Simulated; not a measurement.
# NaNiO2 under changes of volume

One of the cells (9.715 Å³/atom); the others are scaled copies at fixed shape and fractional positions:

```
CELL_PARAMETERS angstrom
1.47259 0.85020 5.17285
-1.47259 0.85020 5.17285
0.00000 -1.70040 5.17285
ATOMIC_POSITIONS crystal
Ni 0.00000 0.00000 0.00000
Na 0.50000 0.50000 0.50000
O 0.73103 0.73103 0.73103
O 0.26897 0.26897 0.26897
```

Measurements of this composition are mostly on another form, of space group No. 12.

* Program: an electronic-structure code
* Functional: PBE
* Potentials or basis: built-in PAW
* Cutoff: 420 eV (not typed: the program's choice for these potentials)
* k mesh: 10 × 10 × 10
* Occupations: fermi-dirac, width 0.05 eV
* Spin: collinear spin, ferromagnetic start
* Starting moments: [1.0, 0.0, 0.0, 0.0] μB

| volume (Å³/atom) | energy over the lowest point (meV/atom) | pressure (GPa) | largest force (eV/Å) |
| --- | --- | --- | --- |
| 9.132 | 48.20 | 17.9 | 0.509 |
| 9.326 | 29.24 | 13.4 | 0.332 |
| 9.520 | 15.44 | 9.4 | 0.171 |
| 9.715 | 6.26 | 5.8 | 0.024 |
| 9.909 | ? | ? | ? |
| 10.103 | 0.00 | -0.4 | 0.232 |
| 10.297 | 2.07 | -3.0 | 0.344 |

Task: What does the run at 9.909 Å³/atom give?

Result: Energy over the lowest point 1.26 meV/atom; pressure 2.5 GPa; largest force 0.110 eV/Å.

Worked out: A Birch-Murnaghan fit of order 3 (a polynomial in V^(-2/3)) to the other rows has its minimum at 10.08 Å³/atom with B0 = V·E''(V) = 145 GPa and B' = 4.7 at fixed shape and positions, which overstates the stiffness. It gives 1.27 meV/atom at 9.909 Å³/atom, against the run's 1.26, and -dE/dV = 2.5 GPa, against 2.5.

Energies are extrapolated to zero smearing.

Caveats: a cell with one magnetic atom can't hold antiferromagnetic order, which such compounds often take.

Timing: 7 timed runs behind this (PBE single point; inputs of 4 atoms) took 14 to 30 s of wall time each (median 16 s), on one thread of Intel Xeon at 2.3 GHz. Launch command: `dft run input.yaml --threads 1 --pin off --max-ram 3584MiB --backend cpu --events-out ev --progress --plain --runs-dir out`. The hosts were shared with other jobs. The program was a development build.
